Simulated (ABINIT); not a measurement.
# TePt (R-3m) in ABINIT: single point with PBEsol

Aim: the single point of TePt with PBEsol.

Everything below comes from runs of ABINIT 10.8.3 (patched build). Logs are shortened: lines on timing, memory, paths and dates and some standing lists are left out, and cuts for length are marked. The log counts tension as positive stress, the text compression.

## 1. The undisturbed crystal

It takes space group R-3m (No. 166, trigonal). The conventional cell has a = 3.963 Å, b = 3.963 Å, c = 19.983 Å, α = 90.00°, β = 90.00°, γ = 120.00°. Around Pt (site symmetry 3m) lie 3 Te at 2.59 Å and 3 Pt at 2.72 Å. Around Te (site symmetry 3m) lie 3 Pt at 2.59 Å.

## 2. Single point, PBEsol (atoms moved at random, drawn with an rms of 0.05 Å)

Input file run.abi:

```
# Pseudopotentials
pp_dirpath "./"
pseudos "Pt.GGA_PBE-JTH.xml, Te.GGA_PBE-JTH.xml"

# Structure
acell 3*1.0
rprim
     3.7446172764     2.1619557926    12.5875289819
    -3.7446172764     2.1619557926    12.5875289819
     0.0000000000    -4.3239115851    12.5875289819
ntypat 2
znucl 78 52
natom 4
typat 1 1 2 2
xred
     0.1263410000     0.1369850000     0.1219410000
     0.8594590000     0.8866000000     0.8683810000
     0.4056150000     0.3988250000     0.4023400000
     0.5942080000     0.5959580000     0.5999930000
chkprim 0
chksymtnons 0
tolsym 1.0e-6

# Plane-wave basis
ecut 16.0
pawecutdg 32.0
pawxcdev 0

# k points
kptopt 1
ngkpt 8 8 8
nshiftk 1
shiftk 0.0 0.0 0.0

# Exchange and correlation
ixc -116133

# Bands and occupations
nband 20
occopt 3
tsmear 0.00183747

# SCF cycle
nstep 100
tolvrs 1.0e-9

# Output
iomode 3
prtwf 0
prtden 0
prteig 0
prtebands 0
```

Potentials or basis: JTH PAW PBE v2.0.

The run is started by

```sh
> abinit run.abi > log 2>&1
```

run.abo:

```text
.Version 10.8.3 of ABINIT
 Symmetries : space group P1 (#  1); Bravais aP (primitive triclinic)
================================================================================
 Values of the parameters that define the memory need of the present run
     intxc =       0    ionmov =       0      iscf =      17    lmnmax =      18
     lnmax =       6     mgfft =      48  mpssoang =       3    mqgrid =    3001
     natom =       4  nloc_mem =       2    nspden =       1   nspinor =       1
    nsppol =       1      nsym =       1    n1xccc =       1    ntypat =       2
    occopt =       3   xclevel =       2
       mpw =        1886          nfft =      110592          nkpt =         260
 PAW method is used; the additional fine FFT grid is defined by:
   mgfftf=        72    nfftf =    373248
================================================================================
================================================================================

--------------------------------------------------------------------------------
------------- Echo of variables that govern the present computation ------------
--------------------------------------------------------------------------------
 -outvars: echo values of preprocessed input variables --------
            acell      1.0000000000E+00  1.0000000000E+00  1.0000000000E+00 Bohr
              amu      1.95080000E+02  1.27600000E+02
          chkprim           0
      chksymtnons           0
             ecut      1.60000000E+01 Hartree
                       outvar_i_n : Printing only first  50 k-points.
              ixc     -116133
                       outvar_i_n : Printing only first  50 k-points.
         kptrlatt        8    0    0      0    8    0      0    0    8
          kptrlen      5.99138764E+01
            natom           4
            nband          20
            ngfft          48      48      48
          ngfftdg          72      72      72
             nkpt         260
            nstep         100
             nsym           1
           ntypat           2
                       prtocc : prtvol=0, do not print more k-points.
           occopt           3
        pawecutdg      3.20000000E+01 Hartree
         pawxcdev           0
           prtden           0
        prtebands           0
           prteig           0
            prtwf           0
            rprim      3.7446172764E+00  2.1619557926E+00  1.2587528982E+01
                      -3.7446172764E+00  2.1619557926E+00  1.2587528982E+01
                       0.0000000000E+00 -4.3239115851E+00  1.2587528982E+01
          spgroup           1
           tolsym      1.00000000E-06
           tolvrs      1.00000000E-09
           tsmear      1.83747000E-03 Hartree
            typat      1  1  2  2
           useylm           1
                       outvars : Printing only first  50 k-points.
           xangst     -2.1091789833E-02  2.2245058618E-02  2.5662763835E+00
                      -5.3781686195E-02  1.0636304814E-02  1.7414872357E+01
                       1.3454833988E-02 -2.7457383526E-04  8.0384019761E+00
                      -3.4677407185E-03 -1.1234646932E-02  1.1924309023E+01
            xcart     -3.9857706290E-02  4.2037068444E-02  4.8495595283E+00
                      -1.0163265750E-01  2.0099703091E-02  3.2909339271E+01
                       2.5425951307E-02 -5.1886934999E-04  1.5190378225E+01
                      -6.5530802337E-03 -2.1230405823E-02  2.2533678295E+01
             xred      1.2634100000E-01  1.3698500000E-01  1.2194100000E-01
                       8.5945900000E-01  8.8660000000E-01  8.6838100000E-01
                       4.0561500000E-01  3.9882500000E-01  4.0234000000E-01
                       5.9420800000E-01  5.9595800000E-01  5.9999300000E-01
            znucl       78.00000   52.00000

================================================================================

 chkinp: Checking input parameters for consistency.

================================================================================
== DATASET  1 ==================================================================

--- !DatasetInfo
iteration_state: {dtset: 1, }
dimensions: {natom: 4, nkpt: 260, mband: 20, nsppol: 1, nspinor: 1, nspden: 1, mpw: 1886, }
cutoff_energies: {ecut:  16.0, pawecutdg:  32.0, }
electrons: {nelect:   3.20000000E+01, charge:   0.00000000E+00, occopt:   3.00000000E+00, tsmear:   1.83747000E-03, }
meta: {optdriver: 0, ionmov: 0, optcell: 0, iscf: 17, paral_kgb: 0, }
...

 Real(R)+Recip(G) space primitive vectors, cartesian coordinates (Bohr,Bohr^-1):
 R(1)=  3.7446173  2.1619558 12.5875290  G(1)=  0.1335250  0.0770907  0.0264812
 R(2)= -3.7446173  2.1619558 12.5875290  G(2)= -0.1335250  0.0770907  0.0264812
 R(3)=  0.0000000 -4.3239116 12.5875290  G(3)=  0.0000000 -0.1541814  0.0264812
 Unit cell volume ucvol=  6.1142892E+02 bohr^3
 Angles (23,13,12)=  3.26815580E+01  3.26815580E+01  3.26815580E+01 degrees

 Coarse grid specifications (used for wave-functions):

 getcut: wavevector=  0.0000  0.0000  0.0000  ngfft=  48  48  48
         ecut(hartree)=     16.000   => boxcut(ratio)=   2.00321

 Fine grid specifications (used for densities):

 getcut: wavevector=  0.0000  0.0000  0.0000  ngfft=  72  72  72
         ecut(hartree)=     32.000   => boxcut(ratio)=   2.12473

--- Pseudopotential description ------------------------------------------------
- pspini: atom type   1  psp file is ./Pt.GGA_PBE-JTH.xml
 Pseudopotential format is: paw10
 basis_size (lnmax)=  6 (lmn_size= 18), orbitals=   0   0   1   1   2   2
 Spheres core radius: rc_sph= 2.51621648
 Shapefunction is SIN type: shapef(r)=[sin(pi*r/rshp)/(pi*r/rshp)]**2
 Radius for shape functions =  2.25451594
[... 48 lines left out ...]
  sigma(2 2)= -1.03542017E-04  sigma(3 1)= -1.44394331E-07
  sigma(3 3)= -4.80548460E-05  sigma(2 1)=  4.06040903E-06

--- !ResultsGS
iteration_state: {dtset: 1, }
comment   : Summary of ground state results
lattice_vectors:
- [  3.7446173,   2.1619558,  12.5875290, ]
- [ -3.7446173,   2.1619558,  12.5875290, ]
- [  0.0000000,  -4.3239116,  12.5875290, ]
lattice_lengths: [  13.30947,   13.30947,   13.30947, ]
lattice_angles: [ 32.682,  32.682,  32.682, ] # degrees, (23, 13, 12)
lattice_volume:   6.1142892E+02
convergence: {deltae:  2.473E-12, res2:  1.595E-11, residm:  3.832E-04, diffor: null, }
etotal    :  -7.08525758E+01
entropy   :   0.00000000E+00
fermie    :  -7.63985421E-02
cartesian_stress_tensor: # hartree/bohr^3
- [ -1.13890223E-04,   4.06040903E-06,  -1.44394331E-07, ]
- [  4.06040903E-06,  -1.03542017E-04,  -8.18830611E-06, ]
- [ -1.44394331E-07,  -8.18830611E-06,  -4.80548460E-05, ]
pressure_GPa:   2.6036E+00
xred      :
- [  1.2634E-01,   1.3698E-01,   1.2194E-01, Pt]
- [  8.5946E-01,   8.8660E-01,   8.6838E-01, Pt]
- [  4.0562E-01,   3.9882E-01,   4.0234E-01, Te]
- [  5.9421E-01,   5.9596E-01,   5.9999E-01, Te]
cartesian_forces: # hartree/bohr
- [  2.97738871E-03,  -4.93996338E-03,   1.62065495E-02, ]
- [  1.27931310E-02,  -3.49932887E-03,  -1.90867666E-02, ]
- [ -5.99304572E-03,   3.74970649E-03,  -1.20309671E-02, ]
- [ -9.77747400E-03,   4.68958575E-03,   1.49111842E-02, ]
force_length_stats: {min:   1.39542490E-02, max:   2.32425077E-02, mean:   1.82091020E-02, }
...

 Integrated electronic density in atomic spheres:
 ------------------------------------------------
 Atom  Sphere_radius  Integrated_density
    1        2.51622          8.70706991
    2        2.51622          8.71371329
    3        2.31107          3.10557276
    4        2.31107          3.11363420

================================================================================

 ----iterations are completed or convergence reached----

 Mean square residual over all n,k,spin=   88.565E-09; max=  38.319E-05
 reduced coordinates (array xred) for    4 atoms
       0.126341000000      0.136985000000      0.121941000000
       0.859459000000      0.886600000000      0.868381000000
       0.405615000000      0.398825000000      0.402340000000
       0.594208000000      0.595958000000      0.599993000000
 rms dE/dt=  2.0064E-01; max dE/dt=  2.9582E-01; dE/dt below (all hartree)
    1      -0.204384915103     -0.182075851551     -0.225269105295
    2       0.199999938777      0.295821398722      0.225215711147
    3       0.165859805442      0.120987181537      0.167744817852
    4      -0.161136046576     -0.234351141549     -0.167326337455

 cartesian coordinates (angstrom) at end:
    1     -0.02109178983323     0.02224505861838     2.56627638353682
    2     -0.05378168619537     0.01063630481427    17.41487235650601
    3      0.01345483398794    -0.00027457383526     8.03840197609596
    4     -0.00346774071854    -0.01123464693231    11.92430902329005

 cartesian forces (hartree/bohr) at end:
    1      0.00297738870909    -0.00493996337757     0.01620654953584
    2      0.01279313100891    -0.00349932886862    -0.01908676663745
    3     -0.00599304571703     0.00374970649200    -0.01203096709178
    4     -0.00977747400097     0.00468958575418     0.01491118419339
 frms,max,avg= 1.0687961E-02 1.9086767E-02   1.429E-06  1.889E-07 -7.186E-06 h/b

 cartesian forces (eV/Angstrom) at end:
    1      0.15310348320583    -0.25402313030406     0.83337428435539
    2      0.65784924641995    -0.17994272532589    -0.98148100260125
    3     -0.30817480145895     0.19281766037886    -0.61865720201848
    4     -0.50277792816683     0.24114819525108     0.76676392026434
 frms,max,avg= 5.4959706E-01 9.8148100E-01   7.348E-05  9.715E-06 -3.695E-04 e/A
 length scales=  1.000000000000  1.000000000000  1.000000000000 bohr
              =  0.529177210544  0.529177210544  0.529177210544 angstroms
 Fermi (or HOMO) energy (hartree) =  -0.07640   Average Vxc (hartree)=  -0.39366
 Eigenvalues (hartree) for nkpt= 260  k points:
 kpt#   1, nband= 20, wtk=  0.00195, kpt=  0.0000  0.0000  0.0000 (reduced coord)
  -0.57094   -0.51593   -0.32670   -0.28148   -0.28115   -0.25810   -0.25741   -0.23828
  -0.19246   -0.18966   -0.15566   -0.15308   -0.14261   -0.04834   -0.04772   -0.04319
  -0.02613    0.02992    0.03043    0.09093
      occupation numbers for kpt#   1
   2.00000    2.00000    2.00000    2.00000    2.00000    2.00000    2.00000    2.00000
   2.00000    2.00000    2.00000    2.00000    2.00000    0.00000    0.00000    0.00000
   0.00000    0.00000    0.00000    0.00000
 prteigrs : prtvol=0 or 1, do not print more k-points.

--- !EnergyTerms
iteration_state     : {dtset: 1, }
comment             : Components of total free energy in Hartree
kinetic             :  2.05042391371888E+01
hartree             :  1.68664623731487E+01
xc                  : -1.37924591766813E+01
Ewald energy        : -6.33815240439691E+01
psp_core            :  1.48695255403230E+01
local_psp           : -4.88331560715622E+01
PAW spherical_terms :  2.91494997316087E+00
internal            : -7.08519622683911E+01
'-kT*entropy'       : -6.13086306846929E-04
total_energy        : -7.08525753546979E+01
total_energy_eV     : -1.92799679449916E+03
...

--- !EnergyTermsDC
iteration_state     : {dtset: 1, }
comment             : '"Double-counting" decomposition of free energy'
band_energy         : -7.82152042024409E+00
Ewald energy        : -6.33815240439691E+01
psp_core            :  1.48695255403230E+01
xc_dc               : -1.79730597319087E+01
PAW spherical_terms :  3.45461589814555E+00
internal            : -7.08519627576533E+01
'-kT*entropy'       : -6.13086306846929E-04
total_energy_dc     : -7.08525758439601E+01
total_energy_dc_eV  : -1.92799680781266E+03
...

--- !EnergyTermsWithPAWCore
iteration_state     : {dtset: 1, }
comment             : 'Components of total free energy, including PAW core contributions'
Total energy        : -5.04008364875567E+04
Total energy DC     : -5.04008364880459E+04
Total energy (eV)   : -1.37147662878344E+06
Total energy DC (eV): -1.37147662879675E+06
...

 Cartesian components of stress tensor (hartree/bohr^3)
  sigma(1 1)= -1.13890223E-04  sigma(3 2)= -8.18830611E-06
  sigma(2 2)= -1.03542017E-04  sigma(3 1)= -1.44394331E-07
  sigma(3 3)= -4.80548460E-05  sigma(2 1)=  4.06040903E-06

-Cartesian components of stress tensor (GPa)         [Pressure=  2.6036E+00 GPa]
- sigma(1 1)= -3.35076603E+00  sigma(3 2)= -2.40908283E-01
- sigma(2 2)= -3.04631132E+00  sigma(3 1)= -4.24822788E-03
- sigma(3 3)= -1.41382238E+00  sigma(2 1)=  1.19461358E-01

== END DATASET(S) ==============================================================
================================================================================

 -outvars: echo values of variables after computation  --------
            acell      1.0000000000E+00  1.0000000000E+00  1.0000000000E+00 Bohr
           etotal     -7.0852575844E+01
            fcart      2.9773887091E-03 -4.9399633776E-03  1.6206549536E-02
                       1.2793131009E-02 -3.4993288686E-03 -1.9086766637E-02
                      -5.9930457170E-03  3.7497064920E-03 -1.2030967092E-02
                      -9.7774740010E-03  4.6895857542E-03  1.4911184193E-02
            rprim      3.7446172764E+00  2.1619557926E+00  1.2587528982E+01
                      -3.7446172764E+00  2.1619557926E+00  1.2587528982E+01
                       0.0000000000E+00 -4.3239115851E+00  1.2587528982E+01
           strten     -1.1389022264E-04 -1.0354201720E-04 -4.8054845989E-05
                      -8.1883061069E-06 -1.4439433087E-07  4.0604090338E-06
           xangst     -2.1091789833E-02  2.2245058618E-02  2.5662763835E+00
                      -5.3781686195E-02  1.0636304814E-02  1.7414872357E+01
                       1.3454833988E-02 -2.7457383526E-04  8.0384019761E+00
                      -3.4677407185E-03 -1.1234646932E-02  1.1924309023E+01
             xred      1.2634100000E-01  1.3698500000E-01  1.2194100000E-01
                       8.5945900000E-01  8.8660000000E-01  8.6838100000E-01
                       4.0561500000E-01  3.9882500000E-01  4.0234000000E-01
                       5.9420800000E-01  5.9595800000E-01  5.9999300000E-01
 Calculation completed.
```

Run time: 19 min. Hardware: 1 thread of Arm Neoverse V2, shared host; peak memory 0.52 GiB.

What came out:

```
Free energy            : -1927.9968 eV
Pressure               : 2.6 GPa
Largest force          : 1.195 eV/Å
Band gap on the k mesh : none (metal or under the smearing width)
```

Forces in eV/Å, atoms in the order of the input:
```
Pt   0.153 -0.254  0.833
Pt   0.658 -0.180 -0.981
Te  -0.308  0.193 -0.619
Te  -0.503  0.241  0.767
```

Caveat: the PAW data sets were made with another functional, which shifts forces and pressure a little; the atomic spheres overlap.
